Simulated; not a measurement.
# LiBeSb: what symmetry allows forces and stress to be

```
CELL_PARAMETERS angstrom
4.15400 0.00000 0.00000
-2.07700 3.59747 0.00000
0.00000 0.00000 6.73900
ATOMIC_POSITIONS crystal
Li 0.00000 0.00000 0.15900
Li 0.00000 0.00000 0.65900
Be 0.36461 0.72921 0.00000
Be 0.66667 0.33333 0.50000
Sb 0.33333 0.66667 0.39100
Sb 0.66667 0.33333 0.89100
```

All numbers below come from DFT PBE, scalar-relativistic, plane waves, PAW.

Settings: cutoff 420 eV, Γ-centred mesh 9×9×4 on the computed 6-atom cell, Gaussian smearing of 0.02 eV; no spin polarisation.

This distorted cell has space group Cm, with 2 operations.

Question: Without a calculation: in which directions can each atom feel a force?

Answer: A force must be left unchanged by every operation that keeps its atom in place, so it lies in the space that those operations leave fixed. Atoms that the group maps onto each other feel forces of one size.
| atom | site symmetry | operations at the site | equivalent to atom | allowed force (Cartesian) |
| --- | --- | --- | --- | --- |
| Li1 | m | 2 | 1 | in the plane normal to (1.00, 0.00, 0.00) |
| Li2 | m | 2 | 2 | in the plane normal to (1.00, 0.00, 0.00) |
| Be3 | m | 2 | 3 | in the plane normal to (1.00, 0.00, 0.00) |
| Be4 | m | 2 | 4 | in the plane normal to (1.00, 0.00, 0.00) |
| Sb5 | m | 2 | 5 | in the plane normal to (1.00, 0.00, 0.00) |
| Sb6 | m | 2 | 6 | in the plane normal to (1.00, 0.00, 0.00) |

That leaves 12 independent force components of 18, tied by 2 conditions that the forces sum to zero, so 10 remain. A relaxation in this cell that keeps the symmetry moves the atoms in these directions alone.

Question: And the stress tensor?

Answer: It must be invariant under the point group, which leaves 4 independent components: xz, xy vanish.

Question: Do the computed values obey this?

Answer: Yes. Forces (eV/Å):
```
Li1  0.000  0.145 -0.021
Li2  0.000 -0.007 -0.029
Be3  0.000 -1.696  0.402
Be4  0.000 -0.026  0.215
Sb5  0.000  0.146 -0.195
Sb6  0.000  1.436 -0.371
```

Stress (GPa, compression positive, xx yy zz yz xz xy): 0.65 2.29 0.72 -0.68 0.00 0.00. The program imposes the same operations on density, forces and stress, so this confirms the analysis and is no independent test of the calculation.

The PBE single point behind this (6 atoms in its input) took 26 s of wall time on one thread (processor not recorded). The program was a development build.
